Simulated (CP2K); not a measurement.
# ZnPt under changes of volume

One of the cells (14.395 Å³/atom); the others are scaled copies at fixed shape and fractional positions:

```xyz
2
Lattice="2.8640 0.0000 0.0000 0.0000 2.8640 0.0000 0.0000 0.0000 3.5100" Properties=species:S:1:pos:R:3 pbc="T T T"
Pt    0.0000    0.0000    0.0000
Zn    1.4320    1.4320    1.7550
```

| Item | Value |
| --- | --- |
| Program | CP2K 2026.2 |
| Functional | PBEsol |
| Potentials or basis | POTENTIAL_UZH Pt GTH-PBE-q18, Zn GTH-PBE-q12; TZVP-MOLOPT-PBE-GTH basis |
| Density cutoff | 6123 eV |
| k mesh | 9 × 9 × 8 |
| Occupations | fermi-dirac, width 0.05 eV |
| Spin | no spin polarisation |

| volume (Å³/atom) | energy over the lowest point (meV/atom) | pressure (GPa) |
| --- | --- | --- |
| 13.532 | 11.62 | 8.1 |
| 13.820 | ? | ? |
| 14.107 | 0.00 | -1.2 |
| 14.395 | 5.68 | -5.1 |
| 14.683 | 17.85 | -8.4 |
| 14.971 | 35.74 | -11.4 |
| 15.259 | 58.64 | -14.0 |

Question: What does the run at 13.820 Å³/atom give?

Answer: Energy over the lowest point 1.70 meV/atom; pressure 3.2 GPa.

Worked out: A Birch-Murnaghan fit of order 3 (a polynomial in V^(-2/3)) to the other rows has its minimum at 14.02 Å³/atom with B0 = V·E''(V) = 206 GPa and B' = 5.1 at fixed shape and positions, which overstates the stiffness. It gives 1.64 meV/atom at 13.820 Å³/atom, against the run's 1.70, and -dE/dV = 3.1 GPa, against 3.2.

Energies are extrapolated to zero smearing.

Caveats: the potentials were made for another functional, which shifts forces and pressure; the basis of atomic orbitals isn't converged, which shifts pressures, moduli and gaps.

Timing: 7 timed runs behind this (PBEsol single point; inputs of 2 atoms) took 88 s to 2.3 min of wall time each (median 1.7 min), on one thread of Arm Neoverse V2. Launch command: `OMP_NUM_THREADS=1 cp2k.psmp -i znpt_eos.inp -o znpt_eos.out`. The hosts were shared, so the times are rough.
